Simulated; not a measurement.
The system is InBi.

```
CELL_PARAMETERS angstrom
4.95890 0.00000 0.00000
0.00000 4.95890 0.00000
0.00000 0.00000 4.83960
ATOMIC_POSITIONS crystal
Bi 0.50000 0.00000 0.60820
Bi 0.00000 0.50000 0.39180
In 0.50000 0.50000 0.00000
In 0.00000 0.00000 0.00000
```

| Item | Value |
| --- | --- |
| Program | unnamed code |
| Task | relaxation of cell and atoms |
| Functional | LDA |
| Potentials or basis | built-in PAW |
| Cutoff | 420 eV (not typed: the program's choice for these potentials) |
| k mesh | 6 × 6 × 6 |
| Occupations | fermi-dirac, width 0.05 eV |
| Spin | no spin polarisation |

At the start: volume 29.75 Å³/atom.

**Question.** How do energy, volume and symmetry change on relaxing?

**Answer.** It ends after 5 steps and the volume is 28.40 Å³/atom (-4.6 %); space group P4/nmm (No. 129, to 0.05 Å).

Step by step:
```csv
step,energy change (eV),largest force (eV/Å),volume (Å³)
1,0.0000,0.1069,119.01
2,-0.0381,0.0897,111.71
3,-0.0442,0.0067,113.68
4,-0.0443,0.0034,113.59
5,-0.0435,0.0034,113.59
```

Final structure:
```
Bi In
1.0
     4.85915    0.00000    0.00000
     0.00000    4.85915    0.00000
     0.00000    0.00000    4.81067
Bi In
2 2
Direct
  0.50000 0.00000 0.60796
  0.00000 0.50000 0.39204
  0.50000 0.50000 0.00000
  0.00000 0.00000 0.00000
```

Caveat: the plane-wave basis is chosen anew once the cell has moved, so the energies of steps on either side of that aren't comparable; the PAW data sets come from PBE, with cores solved anew for the run's functional, which leaves a small shift of forces and pressure.

The LDA cell relaxation behind this (4 atoms in its input) needed 5.4 s of wall time on 2 threads of AMD EPYC 9R45 (Zen 5), with a peak memory of 0.6 GiB. Command: `dft run input.yaml --threads 2 --pin off --max-ram 5632MiB --backend cpu --events-out ev --progress --plain --runs-dir out`. The host was shared, and the program was a development build.
